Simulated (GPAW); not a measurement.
Runs of GPAW 26.7.0 on HfN. The structure is cubic, space group Fm-3m (No. 225). Conventional cell: a = 4.512 Å, b = 4.512 Å, c = 4.512 Å, α = 90.00°, β = 90.00°, γ = 90.00°. Hf (site symmetry m-3m) is surrounded by 6 N at 2.26 Å. N (site symmetry m-3m) has 6 Hf at 2.26 Å as nearest neighbours. 

| task | level | potentials or basis | cell | k mesh | smearing | optimizer | fmax | max steps | convergence | eigensolver | gap on the mesh (eV) | pressure (GPa) | V0 of scaled cells (Å³/atom) | relaxed volume (Å³/atom) | B0 (GPa) |
| --- | --- | --- | --- | --- | --- | --- | --- | --- | --- | --- | --- | --- | --- | --- | --- |
| relaxation of cell and atoms | PBEsol+D4 | PAW data sets generated in the run's folder for this functional, pw | relaxed | 10 × 10 × 10 | fermi-dirac 0.05 eV | BFGS | 0.02 eV/Å | 60 | density=1e-05 forces=0.0001 | - | none | 0.0 | - | 11.31 | - |
| single point | RPBE | the program's PAW data sets (release 1.2.1) made for this functional, pw | as given | 10 × 10 × 10 | gaussian 0.1 eV | - | - | - | - | - | none | 12.0 | - | - | - |
| equation of state | revPBE+D4 | the program's PAW data sets (release 1.2.1) made for this functional, pw | as given | 8 × 8 × 8 | fermi-dirac 0.05 eV | - | - | - | - | - | - | - | (b) | - | 273 |
| relaxation of cell and atoms | revPBE+D4 | the program's PAW data sets (release 1.2.1) made for this functional, pw | relaxed | 10 × 10 × 10 | fermi-dirac 0.05 eV | BFGS | 0.02 eV/Å | 60 | density=1e-05 forces=0.0001 | - | none | 0.0 | - | (c) | - |
| relaxation of cell and atoms | BLYP+D4 | PAW data sets generated in the run's folder for this functional, pw | relaxed | 10 × 10 × 10 | fermi-dirac 0.05 eV | FIRE | 0.02 eV/Å | 40 | density=1e-05 forces=0.0001 | davidson | none | -0.1 | - | 11.67 | - |
| relaxation of cell and atoms | PBEsol+D3(BJ) | PAW data sets generated in the run's folder for this functional, pw | relaxed | 10 × 10 × 10 | fermi-dirac 0.05 eV | BFGS | 0.01 eV/Å | 60 | density=1e-05 forces=0.0001 | - | none | 0.1 | - | 11.20 | - |
| relaxation of cell and atoms | revPBE+D3(BJ) | the program's PAW data sets (release 1.2.1) made for this functional, pw | relaxed | 10 × 10 × 10 | fermi-dirac 0.05 eV | BFGS | 0.02 eV/Å | 100 | density=1e-05 forces=0.0001 | - | none | 0.0 | - | - | - |
| equation of state | revPBE+D3 | the program's PAW data sets (release 1.2.1) made for this functional, pw | as given | 8 × 8 × 8 | fermi-dirac 0.05 eV | - | - | - | - | - | - | - | (a) | - | 283 |
| single point | RPBE | the program's PAW data sets (release 1.2.1) made for this functional, pw | as given | 10 × 10 × 10 | gaussian 0.05 eV | - | - | - | - | - | none | 12.0 | - | - | - |
| equation of state | PBEsol+D3(BJ) | PAW data sets generated in the run's folder for this functional, pw | as given | 8 × 8 × 8 | fermi-dirac 0.05 eV | - | - | - | - | - | - | - | 11.24 | - | 304 |
| relaxation of cell and atoms | RPBE+D4 | the program's PAW data sets (release 1.2.1) made for this functional, pw | relaxed to 10 GPa | 10 × 10 × 10 | fermi-dirac 0.05 eV | FIRE | 0.01 eV/Å | 40 | density=1e-05 forces=0.0001 | - | none | 9.9 | - | - | - |

Alike in all rows: no spin polarisation; cutoff (eV) 800.

Estimate the missing entries.

(a) 11.50; (b) 11.55; (c) 11.52.

Caveats: the real-space grid changes only in steps as the cell moves (some runs); pairwise dispersion overbinds metals, which lowers pressure and volume (some runs); the relaxation stopped at its first step, so nothing moved (some runs).

A k mesh can miss the band edges, and the runs leave out spin-orbit coupling on Hf.

A gap of «none» marks a metal or a gap under the smearing width.

Runs at the PBE level aren't shown here.

Run times: 11 timed runs behind this (inputs of 2 atoms) took 24 s to 6.8 min of wall time each (median 1.8 min), on one thread of Arm Neoverse V1. Of these: RPBE single point (2 runs), 24 to 25 s each; PBEsol+D3(BJ) cell relaxation, 67 s; PBEsol+D3(BJ) equation of state, 1.8 min; revPBE+D4 equation of state, 2 min; PBEsol+D4 cell relaxation, 2.3 min; RPBE+D4 cell relaxation, 6.8 min. This isn't a like-for-like benchmark. The hosts were shared with other jobs, which can slow a run.
